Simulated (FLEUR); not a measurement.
# TiSi (Amm2) in FLEUR: a series of runs

Runs on TiSi. Level: r2SCAN. Tasks: band structure, equation of state.

Program: FLEUR MaX-R8.1 (later development tree). These are calculated values, not measurements. Logs are shortened: lines on timing, memory, paths and dates and some standing lists are left out, and cuts for length are marked.

## (1) Starting point

It takes space group Amm2 (No. 38, orthorhombic). Conventional cell: a = 3.799 Å, b = 3.613 Å, c = 4.279 Å, α = 90.00°, β = 90.00°, γ = 90.00°. Around Ti (site symmetry mm2) lie 8 Si at 2.62 to 2.90 Å and 4 Ti at 2.80 Å. Si (site symmetry mm2) has 8 Ti at 2.62 to 2.90 Å and 4 Si at 2.80 Å as nearest neighbours.

The cell comes from a database or a generator and needn't be the stable form of this composition.

## (2) Band structure, r2SCAN

The input, inp.xml:

```xml
<?xml version="1.0" encoding="UTF-8" standalone="no"?>
<fleurInput fleurInputVersion="0.39">
   <comment>
      TiSi                                                                                                
   </comment>
   <calculationSetup>
      <cutoffs Kmax="4.56" Gmax="14.1" GmaxXC="14.1" numbands="0"/>
      <scfLoop itmax="80" minDistance="0.0001" maxIterBroyd="30" imix="Anderson" alpha="0.05" precondParam="0.0" spinf="2.0" sdNocoIR="T"/>
      <coreElectrons ctail="F" frcor="F" kcrel="0" coretail_lmax="0"/>
      <xcFunctional name="LibXC" relativisticCorrections="F">
         <LibXCName exchange="mgga_x_r2scan" correlation="mgga_c_r2scan"/>
         <AuxGGA exchange="117" correlation="130"/>
      </xcFunctional>
      <magnetism jspins="1"/>
      <soc l_soc="F" theta="0.0" phi="0.0" spav="F"/>
      <expertModes spex="0" secvar="F"/>
      <geometryOptimization l_f="F" forcealpha="1.0" forcemix="BFGS" epsdisp="0.00001" epsforce="0.00001"/>
      <ldaU l_linMix="F" mixParam="0.05" spinf="1.0"/>
   </calculationSetup>
   <cell>
      <bzIntegration valenceElectrons="24.0" mode="hist" fermiSmearingEnergy="0.00183747">
         <kPointListSelection listName="default-1"/>
         <!-- k-points included here -->
[... 35 lines left out ...]
            <stateOccupation state="(3p1/2)" spinUp="0.333333" spinDown="0.333333"/>
            <stateOccupation state="(3p3/2)" spinUp="0.666667" spinDown="0.666667"/>
         </electronConfig>
         <energyParameters s="3" p="3" d="3" f="4"/>
         <lo type="SCLO" l="0" n="2" eDeriv="0"/>
         <lo type="SCLO" l="1" n="2" eDeriv="0"/>
         <lo type="SCLO" l="2" n="3" eDeriv="2"/>
         <lo type="SCLO" l="3" n="4" eDeriv="2"/>
      </species>
   </atomSpecies>
   <atomGroups>
      <atomGroup species="Titanium (Ti)">
         <relPos label="                   1">.0000000000 .0448360000 .0448360000</relPos>
         <force calculate="T" relaxXYZ="TTT"/>
      </atomGroup>
      <atomGroup species="Silicon (Si)">
         <relPos label="                   2">1.000/2.000 -.4433360000 -.4433360000</relPos>
         <force calculate="T" relaxXYZ="TTT"/>
      </atomGroup>
   </atomGroups>
   <output dos="F" band="F" slice="F">
      <checks vchk="F" cdinf="F"/>
      <bandDOS minEnergy="-.5*Htr" maxEnergy="0.5*Htr" sigma="0.015" storeEVData="T"/>
      <vacuumDOS vacdos="F" integ="F" star="F" nstars="0" locx1="0.0" locy1="0.0" locx2="0.0" locy2="0.0" nstm="0" tworkf="0.0"/>
      <unfoldingBand unfoldBand="F" supercellX="1" supercellY="1" supercellZ="1"/>
      <plotting iplot="0" polar="F">
         <plot TwoD="T" vec1="  1.0  0.0  0.0" vec2="  0.0  1.0  0.0" vec3="  0.0  0.0  1.0" zero="  0.0  0.0  0.0" file="plot"/>
      </plotting>
      <chargeDensitySlicing numkpt="0" minEigenval="0.0" maxEigenval="0.0" nnne="0" pallst="F"/>
      <specialOutput eonly="F"/>
      <moessbauerParams electricFieldGradient="T" isomerShift="T" coreHyperfine="T" valenceHyperfine="T"/>
      <magneticCircularDichroism mcd="F" energyLo="-10.0" energyUp="0.0"/>
   </output>
  <!-- We include the file relax.xml here to enable relaxations (see documentation) -->
  <xi:include xmlns:xi="http://www.w3.org/2001/XInclude" href="relax.xml"> <xi:fallback/> </xi:include>
</fleurInput>
```

The input, crystal.txt:

```
TiSi
&input cartesian=F /
3.7989490000  0.0000000000  0.0000000000
0.0000000000  1.8066970000  2.1394810000
0.0000000000  -1.8066970000  2.1394810000
1.8897261246
1.0 1.0 1.0

2
22 0.0000000000  0.0448360000  0.0448360000
14 0.5000000000  0.5566640000  0.5566640000

&kpt div1=7 div2=10 div3=10 gamma=T /
```

The input, inp.xml (bands):

```
<?xml version="1.0" encoding="UTF-8" standalone="no"?>
<fleurInput fleurInputVersion="0.39">
   <comment>
      TiSi                                                                                                
   </comment>
   <calculationSetup>
      <cutoffs Kmax="4.56" Gmax="14.1" GmaxXC="14.1" numbands="0"/>
      <scfLoop itmax="80" minDistance="0.0001" maxIterBroyd="30" imix="Anderson" alpha="0.05" precondParam="0.0" spinf="2.0" sdNocoIR="T"/>
      <coreElectrons ctail="F" frcor="F" kcrel="0" coretail_lmax="0"/>
      <xcFunctional name="LibXC" relativisticCorrections="F">
         <LibXCName exchange="mgga_x_r2scan" correlation="mgga_c_r2scan"/>
         <AuxGGA exchange="117" correlation="130"/>
      </xcFunctional>
      <magnetism jspins="1"/>
      <soc l_soc="F" theta="0.0" phi="0.0" spav="F"/>
      <expertModes spex="0" secvar="F"/>
      <geometryOptimization l_f="F" forcealpha="1.0" forcemix="BFGS" epsdisp="0.00001" epsforce="0.00001"/>
      <ldaU l_linMix="F" mixParam="0.05" spinf="1.0"/>
   </calculationSetup>
   <cell>
      <bzIntegration valenceElectrons="24.0" mode="hist" fermiSmearingEnergy="0.00183747">
         <kPointListSelection listName="path-1"/>
         <!-- k-points included here -->
         <xi:include xmlns:xi="http://www.w3.org/2001/XInclude" href="kpts.xml"> </xi:include>
[... 35 lines left out ...]
            <stateOccupation state="(3p3/2)" spinUp="0.666667" spinDown="0.666667"/>
         </electronConfig>
         <energyParameters s="3" p="3" d="3" f="4"/>
         <lo type="SCLO" l="0" n="2" eDeriv="0"/>
         <lo type="SCLO" l="1" n="2" eDeriv="0"/>
         <lo type="SCLO" l="2" n="3" eDeriv="2"/>
         <lo type="SCLO" l="3" n="4" eDeriv="2"/>
      </species>
   </atomSpecies>
   <atomGroups>
      <atomGroup species="Titanium (Ti)">
         <relPos label="                   1">.0000000000 .0448360000 .0448360000</relPos>
         <force calculate="T" relaxXYZ="TTT"/>
      </atomGroup>
      <atomGroup species="Silicon (Si)">
         <relPos label="                   2">1.000/2.000 -.4433360000 -.4433360000</relPos>
         <force calculate="T" relaxXYZ="TTT"/>
      </atomGroup>
   </atomGroups>
   <output dos="F" band="T" slice="F">
      <checks vchk="F" cdinf="F"/>
      <bandDOS minEnergy="-.5*Htr" maxEnergy="0.5*Htr" sigma="0.015" storeEVData="T"/>
      <vacuumDOS vacdos="F" integ="F" star="F" nstars="0" locx1="0.0" locy1="0.0" locx2="0.0" locy2="0.0" nstm="0" tworkf="0.0"/>
      <unfoldingBand unfoldBand="F" supercellX="1" supercellY="1" supercellZ="1"/>
      <plotting iplot="0" polar="F">
         <plot TwoD="T" vec1="  1.0  0.0  0.0" vec2="  0.0  1.0  0.0" vec3="  0.0  0.0  1.0" zero="  0.0  0.0  0.0" file="plot"/>
      </plotting>
      <chargeDensitySlicing numkpt="0" minEigenval="0.0" maxEigenval="0.0" nnne="0" pallst="F"/>
      <specialOutput eonly="F"/>
      <moessbauerParams electricFieldGradient="T" isomerShift="T" coreHyperfine="T" valenceHyperfine="T"/>
      <magneticCircularDichroism mcd="F" energyLo="-10.0" energyUp="0.0"/>
   </output>
  <!-- We include the file relax.xml here to enable relaxations (see documentation) -->
  <xi:include xmlns:xi="http://www.w3.org/2001/XInclude" href="relax.xml"> <xi:fallback/> </xi:include>
</fleurInput>
```

Potentials or basis: all-electron, FLAPW.

Launch:

```bash
$ inpgen -f crystal.txt -profile fastHighL
$ # inp.xml edited to the form shown
$ fleur_MPI
$ fleur_MPI   # second run, on inp.xml (bands)
```

Log:

```text
Welcome to FLEUR        (www.flapw.de)
      MaX-Release 8.1          (www.max-centre.eu)
 func_ids         498         497         498         497
 MetaGGA potential functional detected - V_tau will be computed
 Auxiliary Potential for radial basis: exchange=         117  correlation=         130
The functional 'Re-regularized SCAN exchange by Furness et al' is an exchange functional, it belongs to the 'MGGA' family and is defined in the reference(s):
[1] J. W. Furness, A. D. Kaplan, J. Ning, J. P. Perdew, and J. Sun.,  J. Phys. Chem. Lett. 11, 8208-8215 (2020)
[2] J. W. Furness, A. D. Kaplan, J. Ning, J. P. Perdew, and J. Sun.,  J. Phys. Chem. Lett. 11, 9248-9248 (2020)
The functional 'Re-regularized SCAN correlation by Furness et al' is a correlation functional, it belongs to the 'MGGA' family and is defined in the reference(s):
[1] J. W. Furness, A. D. Kaplan, J. Ning, J. P. Perdew, and J. Sun.,  J. Phys. Chem. Lett. 11, 8208-8215 (2020)
[2] J. W. Furness, A. D. Kaplan, J. Ning, J. P. Perdew, and J. Sun.,  J. Phys. Chem. Lett. 11, 9248-9248 (2020)
 Using same functional for VXC and EXC

 ========== k-point set info ==========
 Selected k-point list: default-1
 k-point list type: mesh
 7 x 10 x 10
 Number of k points: 124

 ------------Calculation Setup---------------------------
 Number of MPI-tasks      :            1
 Number of PE/node        :            1
 Number of OMP-threads    :            1
 Most efficient MPI parallelization for:
           1           2           4          31          62         124
 Additional eigenvalue parallelization possible
 Number of basis functions:          400
 Approximate size of matrices (H+S) per k-point:         0.005 GB
 --------------------------------------------------------
The functional 'Hammer, Hansen, and Norskov' is an exchange functional, it belongs to the 'GGA' family and is defined in the reference(s):
[... 6 lines left out ...]
 Reset of history
 Reset of history
 Iteration:     1   Distance:      16.57518087 me/bohr^3
The functional 'Hammer, Hansen, and Norskov' is an exchange functional, it belongs to the 'GGA' family and is defined in the reference(s):
[1] B. Hammer, L. B. Hansen, and J. K. Nørskov.,  Phys. Rev. B 59, 7413 (1999)
The functional 'Perdew, Burke & Ernzerhof' is a correlation functional, it belongs to the 'GGA' family and is defined in the reference(s):
[1] J. P. Perdew, K. Burke, and M. Ernzerhof.,  Phys. Rev. Lett. 77, 3865 (1996)
[2] J. P. Perdew, K. Burke, and M. Ernzerhof.,  Phys. Rev. Lett. 78, 1396 (1997)
 Using same functional for VXC and EXC
 Iteration:     2   Distance:      16.06607303 me/bohr^3
The functional 'Hammer, Hansen, and Norskov' is an exchange functional, it belongs to the 'GGA' family and is defined in the reference(s):
[1] B. Hammer, L. B. Hansen, and J. K. Nørskov.,  Phys. Rev. B 59, 7413 (1999)
The functional 'Perdew, Burke & Ernzerhof' is a correlation functional, it belongs to the 'GGA' family and is defined in the reference(s):
[1] J. P. Perdew, K. Burke, and M. Ernzerhof.,  Phys. Rev. Lett. 77, 3865 (1996)
[2] J. P. Perdew, K. Burke, and M. Ernzerhof.,  Phys. Rev. Lett. 78, 1396 (1997)
 Using same functional for VXC and EXC
 Iteration:     3   Distance:      15.18352191 me/bohr^3
The functional 'Hammer, Hansen, and Norskov' is an exchange functional, it belongs to the 'GGA' family and is defined in the reference(s):
[1] B. Hammer, L. B. Hansen, and J. K. Nørskov.,  Phys. Rev. B 59, 7413 (1999)
The functional 'Perdew, Burke & Ernzerhof' is a correlation functional, it belongs to the 'GGA' family and is defined in the reference(s):
[1] J. P. Perdew, K. Burke, and M. Ernzerhof.,  Phys. Rev. Lett. 77, 3865 (1996)
[2] J. P. Perdew, K. Burke, and M. Ernzerhof.,  Phys. Rev. Lett. 78, 1396 (1997)
 Using same functional for VXC and EXC
 Iteration:     4   Distance:       5.51538491 me/bohr^3
The functional 'Hammer, Hansen, and Norskov' is an exchange functional, it belongs to the 'GGA' family and is defined in the reference(s):
[1] B. Hammer, L. B. Hansen, and J. K. Nørskov.,  Phys. Rev. B 59, 7413 (1999)
The functional 'Perdew, Burke & Ernzerhof' is a correlation functional, it belongs to the 'GGA' family and is defined in the reference(s):
[1] J. P. Perdew, K. Burke, and M. Ernzerhof.,  Phys. Rev. Lett. 77, 3865 (1996)
[2] J. P. Perdew, K. Burke, and M. Ernzerhof.,  Phys. Rev. Lett. 78, 1396 (1997)
 Using same functional for VXC and EXC
 Iteration:     5   Distance:       3.35550374 me/bohr^3
The functional 'Hammer, Hansen, and Norskov' is an exchange functional, it belongs to the 'GGA' family and is defined in the reference(s):
[1] B. Hammer, L. B. Hansen, and J. K. Nørskov.,  Phys. Rev. B 59, 7413 (1999)
The functional 'Perdew, Burke & Ernzerhof' is a correlation functional, it belongs to the 'GGA' family and is defined in the reference(s):
[1] J. P. Perdew, K. Burke, and M. Ernzerhof.,  Phys. Rev. Lett. 77, 3865 (1996)
[2] J. P. Perdew, K. Burke, and M. Ernzerhof.,  Phys. Rev. Lett. 78, 1396 (1997)
 Using same functional for VXC and EXC
 Iteration:     6   Distance:       1.20935777 me/bohr^3
The functional 'Hammer, Hansen, and Norskov' is an exchange functional, it belongs to the 'GGA' family and is defined in the reference(s):
[1] B. Hammer, L. B. Hansen, and J. K. Nørskov.,  Phys. Rev. B 59, 7413 (1999)
The functional 'Perdew, Burke & Ernzerhof' is a correlation functional, it belongs to the 'GGA' family and is defined in the reference(s):
[1] J. P. Perdew, K. Burke, and M. Ernzerhof.,  Phys. Rev. Lett. 77, 3865 (1996)
[2] J. P. Perdew, K. Burke, and M. Ernzerhof.,  Phys. Rev. Lett. 78, 1396 (1997)
 Using same functional for VXC and EXC
[... 33 lines left out ...]
[2] J. P. Perdew, K. Burke, and M. Ernzerhof.,  Phys. Rev. Lett. 78, 1396 (1997)
 Using same functional for VXC and EXC
 Iteration:    12   Distance:       0.01036885 me/bohr^3
The functional 'Hammer, Hansen, and Norskov' is an exchange functional, it belongs to the 'GGA' family and is defined in the reference(s):
[1] B. Hammer, L. B. Hansen, and J. K. Nørskov.,  Phys. Rev. B 59, 7413 (1999)
The functional 'Perdew, Burke & Ernzerhof' is a correlation functional, it belongs to the 'GGA' family and is defined in the reference(s):
[1] J. P. Perdew, K. Burke, and M. Ernzerhof.,  Phys. Rev. Lett. 77, 3865 (1996)
[2] J. P. Perdew, K. Burke, and M. Ernzerhof.,  Phys. Rev. Lett. 78, 1396 (1997)
 Using same functional for VXC and EXC
 Iteration:    13   Distance:       0.00093675 me/bohr^3
The functional 'Hammer, Hansen, and Norskov' is an exchange functional, it belongs to the 'GGA' family and is defined in the reference(s):
[1] B. Hammer, L. B. Hansen, and J. K. Nørskov.,  Phys. Rev. B 59, 7413 (1999)
The functional 'Perdew, Burke & Ernzerhof' is a correlation functional, it belongs to the 'GGA' family and is defined in the reference(s):
[1] J. P. Perdew, K. Burke, and M. Ernzerhof.,  Phys. Rev. Lett. 77, 3865 (1996)
[2] J. P. Perdew, K. Burke, and M. Ernzerhof.,  Phys. Rev. Lett. 78, 1396 (1997)
 Using same functional for VXC and EXC
 Iteration:    14   Distance:       0.00062715 me/bohr^3
The functional 'Hammer, Hansen, and Norskov' is an exchange functional, it belongs to the 'GGA' family and is defined in the reference(s):
[1] B. Hammer, L. B. Hansen, and J. K. Nørskov.,  Phys. Rev. B 59, 7413 (1999)
The functional 'Perdew, Burke & Ernzerhof' is a correlation functional, it belongs to the 'GGA' family and is defined in the reference(s):
[1] J. P. Perdew, K. Burke, and M. Ernzerhof.,  Phys. Rev. Lett. 77, 3865 (1996)
[2] J. P. Perdew, K. Burke, and M. Ernzerhof.,  Phys. Rev. Lett. 78, 1396 (1997)
 Using same functional for VXC and EXC
 Iteration:    15   Distance:       0.00013765 me/bohr^3
The functional 'Hammer, Hansen, and Norskov' is an exchange functional, it belongs to the 'GGA' family and is defined in the reference(s):
[1] B. Hammer, L. B. Hansen, and J. K. Nørskov.,  Phys. Rev. B 59, 7413 (1999)
The functional 'Perdew, Burke & Ernzerhof' is a correlation functional, it belongs to the 'GGA' family and is defined in the reference(s):
[1] J. P. Perdew, K. Burke, and M. Ernzerhof.,  Phys. Rev. Lett. 77, 3865 (1996)
[2] J. P. Perdew, K. Burke, and M. Ernzerhof.,  Phys. Rev. Lett. 78, 1396 (1997)
 Using same functional for VXC and EXC
 Iteration:    16   Distance:       0.00002851 me/bohr^3

 ********************************************************************
 Run finished successfully
 Stop message:
   all done
 ********************************************************************
```

Run time: 3.7 min. Hardware: 1 thread of Arm Neoverse V1, shared host; peak memory 0.14 GiB.

Results:

* Free energy: -31133.9153 eV
* Band gap along the path: none (metal or under the smearing width)
* Valence electrons inside the program's atomic spheres: Ti 10.57; Si 10.11 (radii Ti 2.44, Si 2.15 bohr)

Levels at the corners of the path, in eV from the Fermi level:
| point | band 10 | band 11 | band 12 | band 13 | band 14 | band 15 |
| --- | --- | --- | --- | --- | --- | --- |
| Γ | -2.49 | -1.83 | -1.21 | 1.78 | 2.62 | 3.15 |
| X | -4.00 | -3.08 | -0.78 | -0.61 | 0.04 | 3.79 |
| S | -6.72 | -2.95 | -0.92 | 2.01 | 2.53 | 4.38 |
| R | -5.15 | -2.92 | -1.84 | 1.58 | 2.00 | 2.18 |
| A | -4.92 | -3.79 | -2.01 | 1.82 | 2.28 | 2.74 |
| Z | -6.90 | -0.89 | 0.65 | 0.72 | 1.97 | 3.26 |
| Γ | -2.49 | -1.83 | -1.21 | 1.78 | 2.62 | 3.15 |
| Y | -4.15 | -1.55 | -1.27 | -0.79 | -0.22 | 3.26 |
| X1 | -4.00 | -3.08 | -0.78 | -0.61 | 0.04 | 3.79 |
| A1 | -4.92 | -3.79 | -2.01 | 1.82 | 2.28 | 2.74 |
| T | -3.94 | -3.47 | -3.24 | 2.33 | 2.46 | 2.85 |
| Y | -4.15 | -1.55 | -1.27 | -0.79 | -0.22 | 3.26 |
| Z | -6.90 | -0.89 | 0.65 | 0.72 | 1.97 | 3.26 |
| T | -3.94 | -3.47 | -3.24 | 2.33 | 2.46 | 2.85 |

Core levels (eV from the Fermi level):
| atom | levels |
| --- | --- |
| 1 Ti | 1s1/2 -4863.3, 2s1/2 -531.5, 2p1/2 -442.4, 2p3/2 -436.7 |
| 2 Si | 1s1/2 -1780.6 |

Caveat: the meta-GGA is that of a development version, with a GGA for the radial functions and cores and without core tails.

(Continued in part 2 of 2.)
